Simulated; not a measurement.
# Ga2Au: varying the input, part 2 of 2

Aim: change settings of a sound input for Ga2Au at random, sound and unsound, see how each run ends, and step back from each failure until it runs.

DFT PBE, scalar-relativistic, plane waves, PAW for the reference; the trials change it, as their inputs show. The steps go on from the part before.

These settings were drawn at random to show what each does; none of the numbers is a converged property of the crystal.

The input of step 2, to which the differences refer:

```yaml
crystal:
  lattice:
    - [0.0, 3.0538195388, 3.0538195388]
    - [3.0538195388, 0.0, 3.0538195388]
    - [3.0538195388, 3.0538195388, 0.0]
  atoms:
    - { symbol: Ga, position: [0.25, 0.25, 0.25] }
    - { symbol: Ga, position: [0.75, 0.75, 0.75] }
    - { symbol: Au, position: [0.0, 0.0, 0.0] }
basis:
  ecutwfc: 420
kpoints:
  mp_grid: { grid: [4, 4, 4] }
hamiltonian:
  xc: pbe
scf:
  occupations: { method: gaussian, width: 0.1 }
output:
  forces: true
  stress: true
  eigenvalues: true
```

### 7 Trial 4

Changes to input.yaml since step 2:

```diff
@@ -9,2 +9,3 @@
     - { symbol: Au, position: [0.0, 0.0, 0.0] }
+total_charge: 0.1
 basis:
@@ -17,2 +18,3 @@
   occupations: { method: gaussian, width: 0.1 }
+  max_iter: 91
 output:
@@ -21 +23,4 @@
   eigenvalues: true
+efield:
+  axis: 3
+  amplitude: 0.1
```

Started as:

```bash
$ dft run input.yaml --threads 1 --pin off --max-ram 1331MiB --backend cpu --events-out ev --progress --plain --runs-dir out
```

Output:

```text
Error: efield: with total_charge ≠ 0 without external_charges — the saw-weighted dipole of a charged cell depends on the ramp position (the isolated-slab reference a dipole correction restores does not exist for a charged slab), so the field energy is ill-defined under the jellium convention; neutralise the cell or drop the efield: block, which crystal.periodic lets a charged slab do
```

Run time: 0.03 s. Hardware: 1 thread, shared host; peak memory 0.05 GiB.

The program refuses the input.

### 8 Trial 4, with the task set back

Changes to input.yaml since step 7:

```diff
@@ -23,4 +23 @@
   eigenvalues: true
-efield:
-  axis: 3
-  amplitude: 0.1
```

Started as:

```bash
$ dft run input.yaml --threads 1 --pin off --max-ram 1331MiB --backend cpu --events-out ev --progress --plain --runs-dir out
```

Output, shortened:

```text
Warning: RAYON_NUM_THREADS=1 ignored (pool sized by the plan → 1); use --threads N
[...]
Pseudopotentials: kind: paw
Pseudopotential: Ga, paw, valence charge 13, recommended cutoff 420 eV (normal), Ga.paw
Pseudopotential: Au, paw, valence charge 19, recommended cutoff 420 eV (normal), Au.paw
Functional definition: PBE
[...]
Crystal: 3 atoms, lattice volume = 56.959 Å³
Basis set: ecut = 420 eV, 1139 PW (Γ), exchange–correlation on 60×60×60 points (8 copies of the dense FFT grid, shifted against one another)
Bands: 27, of which v1, the nominal top of the filled ones, is band 22 counted from 1 (21 counted from 0)
Symmetry: 48 space group operations
Space group: Fm-3m (ITA 225), of the structure as read, at distance tolerance 3.8e-5 Å
k-points: 8 of 64
[...]
SCF iter   1: F=—  HF=-20717.329219 eV  |F-HF|=—  |Δ(HF+E_count)|=         —  Δρ=1.42e-2  dr2=1.23e-1  ethr=1.77e-3  ⟨swp⟩=5.2  Hψ=804  notcnv=0
[...]
SCF iter   7: F=-20717.292175 eV  HF=-20717.292175 eV  |F-HF|=2.74e-8  |Δ(HF+E_count)|=   1.61e-6  Δρ=1.27e-5  dr2=3.25e-8  ethr=2.23e-10  ⟨swp⟩=5.5  Hψ=978  notcnv=0
[...]
SCF converged after 7 iterations
Free energy (F): -20717.292175 eV
[...]
E sigma→0 (E₀):  -20717.286083 eV
Entropy (-TS):   -0.012184 eV (-4.061 meV/atom)
Fermi energy:    12.493317 eV
[...]
--- Forces (eV/Å), atoms counted from 1 ---
  atom   1  Ga     0.00000000    -0.00000000     0.00000000
  atom   2  Ga     0.00000000     0.00000000     0.00000000
  atom   3  Au    -0.00000000     0.00000000     0.00000000
[...]
--- Stress (GPa, compression-positive) ---
        5.092764      -0.000000       0.000000
        0.000000       5.092764       0.000000
        0.000000      -0.000000       5.092764
  P = ⅓ Tr σ = 5.0928 GPa (50.928 kbar)
--- Band table (eV; the first three rows and the last of 8) ---
[... band rows left out ...]
[...]
```

It took 4 s on 1 thread of an x86-64 CPU, shared host; peak memory 0.33 GiB.

The run converges in 7 SCF iterations on 8 irreducible k-points: pressure 5.09 GPa (with the neutralising background of the charged cell), no gap on the mesh.

### 9 Trial 5

Changes to input.yaml since step 2:

```diff
@@ -9,2 +9,3 @@
     - { symbol: Au, position: [0.0, 0.0, 0.0] }
+total_charge: 2
 basis:
@@ -12,5 +13,5 @@
 kpoints:
-  mp_grid: { grid: [4, 4, 4] }
+  mp_grid: { grid: [2, 2, 2] }
 hamiltonian:
-  xc: pbe
+  xc: blyp
 scf:
```

Started as:

```bash
$ dft run input.yaml --threads 1 --pin off --max-ram 1331MiB --backend cpu --events-out ev --progress --plain --runs-dir out
```

Output, shortened:

```text
Warning: RAYON_NUM_THREADS=1 ignored (pool sized by the plan → 1); use --threads N
[...]
Pseudopotentials: kind: paw
Pseudopotential: Ga, paw, valence charge 13, recommended cutoff 420 eV (normal), Ga.paw
Pseudopotential: Au, paw, valence charge 19, recommended cutoff 420 eV (normal), Au.paw
Functional definition: BLYP
[...]
Crystal: 3 atoms, lattice volume = 56.959 Å³
Basis set: ecut = 420 eV, 1139 PW (Γ), exchange–correlation on 60×60×60 points (8 copies of the dense FFT grid, shifted against one another)
Bands: 26, of which v1, the nominal top of the filled ones, is band 22 counted from 1 (21 counted from 0)
Symmetry: 48 space group operations
Space group: Fm-3m (ITA 225), of the structure as read, at distance tolerance 3.8e-5 Å
k-points: 3 of 8
[...]
SCF iter   1: F=—  HF=-20795.406910 eV  |F-HF|=—  |Δ(HF+E_count)|=         —  Δρ=2.26e-1  dr2=2.33e1  ethr=1.77e-3  ⟨swp⟩=5.3  Hψ=300  notcnv=0
[...]
SCF iter  10: F=-20787.020606 eV  HF=-20787.020606 eV  |F-HF|=3.18e-8  |Δ(HF+E_count)|=   3.19e-7  Δρ=4.47e-6  dr2=5.37e-9  ethr=2.33e-10  ⟨swp⟩=8.7  Hψ=383  notcnv=0
[...]
SCF converged after 10 iterations
Free energy (F): -20787.020606 eV
[...]
E sigma→0 (E₀):  -20787.007355 eV
Entropy (-TS):   -0.026501 eV (-8.834 meV/atom)
Fermi energy:    11.562351 eV
[...]
--- Forces (eV/Å), atoms counted from 1 ---
  atom   1  Ga     0.00000000    -0.00000000     0.00000000
  atom   2  Ga     0.00000000     0.00000000    -0.00000000
  atom   3  Au     0.00000000    -0.00000000     0.00000000
[...]
--- Stress (GPa, compression-positive) ---
        7.454464       0.000000       0.000000
        0.000000       7.454464      -0.000000
        0.000000      -0.000000       7.454464
  P = ⅓ Tr σ = 7.4545 GPa (74.545 kbar)
--- Band table (eV) ---
  k-point 0: bands = ["-94.2911", "-45.6460", "-45.6460", "-45.6460", "-2.5064", "-2.5064", "-2.4323", "-2.4323", "-2.4323", "-2.3108", "-2.3108", "-2.3108", "-2.2120", "-2.2120", "2.4888", "6.7146", "6.7146", "6.7146", "7.7419", "7.7419", "12.1565", "16.8703", "16.8703", "16.8703", [...]
[...]
```

It took 3.6 s on 1 thread of an x86-64 CPU, shared host; peak memory 0.32 GiB.

The run converges in 10 SCF iterations on 3 irreducible k-points: pressure 7.45 GPa (with the neutralising background of the charged cell), no gap on the mesh.

### 10 Trial 6

input.yaml

```yaml
crystal:
  lattice:
    - [0.0, 3.0538195388, 3.0538195388]
    - [3.0538195388, 0.0, 3.0538195388]
    - [3.0538195388, 3.0538195388, 0.0]
  atoms:
    - { symbol: Ga, position: [0.571, 0.697, 0.769] }
    - { symbol: Ga, position: [1.071, 1.197, 1.269] }
    - { symbol: Au, position: [0.321, 0.447, 0.519] }
basis:
  ecutwfc: 420
kpoints:
  mp_grid: { grid: [3, 2, 3] }
hamiltonian:
  xc: pbe
scf:
  occupations: { method: gaussian, width: 0.1 }
  mixing: { beta: 0.11, ndim: 12, preconditioner: none }
  initial_density: { chi_scale: 0, normalization: atom }
  eigensolver: { kind: davidson }
  max_iter: 77
output:
  forces: true
  stress: true
  eigenvalues: true
```

Started as:

```bash
$ dft run input.yaml --threads 1 --pin off --max-ram 1331MiB --backend cpu --events-out ev --progress --plain --runs-dir out
```

Output, shortened:

```text
Warning: crystal.symmetry: narrowed to the stabiliser of the k-point mesh — unitary ops 48 → 4; excluded 44 operations that carry a point of the 3×2×3 mesh (shift [0, 0, 0]) off the mesh (the run samples exactly the mesh kpoints.mp_grid names, as under crystal.symmetry.detect: false, and [...]
Warning: RAYON_NUM_THREADS=1 ignored (pool sized by the plan → 1); use --threads N
[...]
Pseudopotentials: kind: paw
Pseudopotential: Ga, paw, valence charge 13, recommended cutoff 420 eV (normal), Ga.paw
Pseudopotential: Au, paw, valence charge 19, recommended cutoff 420 eV (normal), Au.paw
Functional definition: PBE
[...]
Crystal: 3 atoms, lattice volume = 56.959 Å³
Basis set: ecut = 420 eV, 1139 PW (Γ), exchange–correlation on 60×60×60 points (8 copies of the dense FFT grid, shifted against one another)
Bands: 27, of which v1, the nominal top of the filled ones, is band 23 counted from 1 (22 counted from 0)
Symmetry: 4 space group operations
k-points: 8 of 18
[...]
SCF iter   1: F=—  HF=-20716.666806 eV  |F-HF|=—  |Δ(HF+E_count)|=         —  Δρ=7.47e-2  dr2=3.84e0  ethr=1.00e-1  ⟨swp⟩=4.4  Hψ=560  notcnv=0
[...]
SCF iter   9: F=-20715.916897 eV  HF=-20715.916897 eV  |F-HF|=1.38e-8  |Δ(HF+E_count)|=   1.81e-7  Δρ=5.40e-6  dr2=2.53e-8  ethr=1.06e-9  ⟨swp⟩=3.2  Hψ=462  notcnv=0
[...]
SCF converged after 9 iterations
Free energy (F): -20715.916897 eV
[...]
E sigma→0 (E₀):  -20715.906270 eV
Entropy (-TS):   -0.021254 eV (-7.085 meV/atom)
Fermi energy:    13.321363 eV
[...]
--- Forces (eV/Å), atoms counted from 1 ---
  atom   1  Ga     0.00520674    -0.11078748     0.00520674
  atom   2  Ga    -0.00520674     0.11078748    -0.00520674
  atom   3  Au    -0.00000000     0.00000000     0.00000000
[...]
--- Stress (GPa, compression-positive) ---
        5.028335       0.107881      -2.803526
        0.107881       2.359988       0.107881
       -2.803526       0.107881       5.028335
  P = ⅓ Tr σ = 4.1389 GPa (41.389 kbar)
--- Band table (eV; the first three rows and the last of 8) ---
  k-point 0: bands = ["-94.1484", "-45.5884", "-45.5609", "-45.5322", "-2.4680", "-2.4523", "-2.3909", "-2.3859", "-2.3767", "-2.2534", "-2.2484", "-2.2394", "-2.1452", "-2.1299", "1.7364", "6.4362", "6.4493", "6.4557", "7.5012", "7.5203", "11.9850", "16.1989", "16.2112", "16.2230", [...]
[...]
```

Run time: 5.3 s. Hardware: 1 thread of an x86-64 CPU, shared host; peak memory 0.29 GiB.

The run converges in 9 SCF iterations on 8 irreducible k-points: energy 43.6 meV per atom above the reference, pressure 4.14 GPa, largest force 0.111 eV/Å, no gap on the mesh. It warns that the mesh lowers the symmetry.

### 11 Summary of the trials

The summary covers parts 1 to 2.

| trial | keys drawn | first outcome | set back | last run, energy against the reference (per atom) | its CPU time |
| --- | --- | --- | --- | --- | --- |
| 1 | the dispersion correction, the k-points, the occupations, the task, the functional | converged | none | n/a | 2.8 s |
| 2 | the SCF limits, the occupations | converged | none | 0.97 meV | 3.4 s |
| 3 | the band count, the dispersion correction, the k-points, the mixing, the density cutoff, the task, the functional | refused | the band count | n/a | 3.5 s |
| 4 | the charge, the task | refused | the task | n/a | 3.2 s |
| 5 | the charge, the k-points, the functional | converged | none | n/a | 2.9 s |
| 6 | the structure, the k-points, the mixing, the solver | converged | none | 43.6 meV | 4.1 s |

Of the 6 drawn inputs in this table 4 converged at once. Energies (at zero smearing) are compared only where functional, U, dispersion, potentials, charge, fields and number of atoms are the reference's. The inputs are trials, many of them unsound on purpose. Their numbers show the effect of the settings and aren't properties of the material.
